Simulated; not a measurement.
Input and command of a calculation (plane waves; scalar-relativistic PAW potentials unless the input names others):

```yaml
crystal:
  lattice:
    - [2.4558472513, 0.0, 0.0]
    - [-1.2279236257, 2.1268261075, 0.0]
    - [0.0, 0.0, 49.1424379057]
  atoms:
    - { symbol: C, position: [0.6666666667, 0.3333333333, 0.152617581] }
    - { symbol: C, position: [0.3333333333, 0.6666666667, 0.1526191323] }
    - { symbol: C, position: [0.6666666667, 0.3333333333, 0.2244316482] }
    - { symbol: C, position: [0.0, 0.0, 0.224430097] }
    - { symbol: C, position: [0.3333333333, 0.6666666667, 0.2960342595] }
    - { symbol: C, position: [0.6666666667, 0.3333333333, 0.2960306978] }
    - { symbol: C, position: [0.6666666667, 0.3333333333, 0.4641969135] }
    - { symbol: C, position: [0.3333333333, 0.6666666667, 0.4642004752] }
    - { symbol: C, position: [0.3333333333, 0.6666666667, 0.5357995248] }
    - { symbol: C, position: [0.0, 0.0, 0.5358010761] }
    - { symbol: C, position: [0.6666666667, 0.3333333333, 0.6076120407] }
    - { symbol: C, position: [0.3333333333, 0.6666666667, 0.607613592] }
    - { symbol: C, position: [0.0, 0.0, 0.6792162033] }
    - { symbol: C, position: [0.3333333333, 0.6666666667, 0.6792126416] }
    - { symbol: C, position: [0.3333333333, 0.6666666667, 0.8473788572] }
    - { symbol: C, position: [0.0, 0.0, 0.847382419] }
basis:
  ecutwfc: 500
kpoints:
  mp_grid: { grid: [15, 15, 1] }
hamiltonian:
  xc: r2scan
scf:
  occupations: { method: fermi_dirac, width: 0.3 }
  n_extra_bands: 0
  max_iter: 100
output:
  forces: true
  eigenvalues: true
  stress: true
efield:
  axis: 3
  dipole_correction: true
  ramp_width: 0.04
```

```bash
dft run input.yaml --threads 2 --pin off --max-ram 5120MiB --backend cpu --events-out ev --progress --plain --runs-dir out
```

Task: What will the program do with this input?

Result: The program refuses it, because of too few bands (scf.n_extra_bands: not typed → 0). Also changed, but not at fault: scf.occupations: {"method": "gaussian", "width": 0.1} → {"method": "fermi_dirac", "width": 0.3}. With the sound run's settings it is accepted.

Abridged log:
```
Error: inconsistent input (scf.n_extra_bands, scf.occupations.method): n_bands = 32 leaves no empty band above the 32 bands per channel that the deck's 64 electrons occupy, and the occupations search for the Fermi level (a smearing at a finite width, or tetrahedra): a level found among occupied bands alone can fill a metal as an insulator; raise scf.n_extra_bands until at least 33 bands are solved (omitted, it auto-derives to 53) (see scf.n_extra_bands in the input reference)
```